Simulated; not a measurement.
A relaxed cell of LaScO3 is given with its symmetry left out. The cell was found from a structure generator's guess, not taken from experiment.

Level of theory: DFT PBE, scalar-relativistic, plane waves, PAW. Cutoff 420 eV, Γ-centred mesh, Gaussian smearing, no spin polarisation.

```yaml
crystal:
  lattice:
    - [2.62053, 1.51296, 3.57951]
    - [-2.62053, 1.51296, 3.57951]
    - [0.00000, -3.02593, 3.57951]
  atoms:
    - { symbol: La, position: [0.50000, 0.50000, 0.50000] }
    - { symbol: Sc, position: [0.00000, 0.00000, 0.00000] }
    - { symbol: O, position: [0.50000, 0.50000, 0.00000] }
    - { symbol: O, position: [0.00000, 0.50000, 0.50000] }
    - { symbol: O, position: [0.50000, 0.00000, 0.50000] }
```

The zero of energy is the elements' standard structures at the same level (O₂ as a molecule); no fitted shifts are applied.

Question: Find its symmetry and describe it.

Answer: R-3m (No. 166). Conventional cell: a = 5.241 Å, c = 10.739 Å. La has 6 O at 2.34 Å and 6 Sc at 3.52 Å; around Sc lie 6 O at 2.62 Å and 6 La at 3.52 Å; O is surrounded by 2 La at 2.34 Å, 4 O at 2.62 Å and 2 Sc at 2.62 Å.

Question: What is its formation energy per atom?

Answer: −1.72 eV/atom.

Question: Is it a metal?

Answer: Yes, bands cross the Fermi level on the 12×12×12 mesh.

The last run used a 12×12×12 mesh for its 5-atom cell and Gaussian smearing of 0.10 eV. A structure relaxed within its symmetry needn't be a true minimum. Another cell of LaScO3 relaxed alike, in Pm-3m (a Materials Project cell), lies 1.60 eV/atom lower, so this cell isn't the stable form at this level.

Wall times with 5 atoms in the input, where recorded: PBE single point (2 runs), 2.5 to 9.2 s each; PBE cell relaxation (3 runs), 6.5 s to 1.8 min each. They ran on one thread of Intel Xeon 6975P-C (Granite Rapids). Launch command: `dft run input.yaml --threads 1 --pin off --max-ram 2560MiB --backend cpu --events-out ev --progress --plain --runs-dir out`. This isn't a like-for-like benchmark. The hosts were shared with other jobs. The program was a development build.
